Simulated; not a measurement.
Two states of FeClO

```
Fe Cl O
1.0
     3.79515    0.00000    0.00000
     0.00000    7.94872    0.00000
     0.00000    0.00000    3.31523
Fe Cl O
2 2 2
Direct
  0.25000 0.11568 0.75000
  0.75000 0.88432 0.25000
  0.25000 0.33003 0.25000
  0.75000 0.66997 0.75000
  0.25000 0.95168 0.25000
  0.75000 0.04832 0.75000
```

Single point with PBE. Cutoff 420 eV, PAW datasets, 6×3×6 Γ-centred k mesh, fermi-dirac filling (width 0.1 eV).

State A: Fe1 down, Fe2 down, O5 down, O6 down (collinear spin). State B: Fe1 down, Fe2 up (collinear spin).

**Question.** Which state is lower, and how do they differ?

**Answer.** State B is lower by 42.0 meV an atom at zero smearing; in free energy at this smearing B lies -37.6 meV an atom from A.

```csv
state,free energy (meV/atom),largest moment in a small sphere (μB),net moment (μB/cell),gap on mesh (eV),pressure (GPa),largest force (eV/Å)
A,37.6,3.48,8.99,metal,1.0,0.28
B,0.0,3.48,0.00,metal,0.5,0.16
```

Origin: a database entry at a rescaled volume. Caveats: semilocal functionals often miss the gap of such magnets; the k mesh is coarse if the cell is a metal.

Cost: of two timed runs behind this (inputs of 6 atoms), the shorter took 1.8 min of wall time and the longer 2.9 min, on one thread (processor not recorded). The program was a development build.
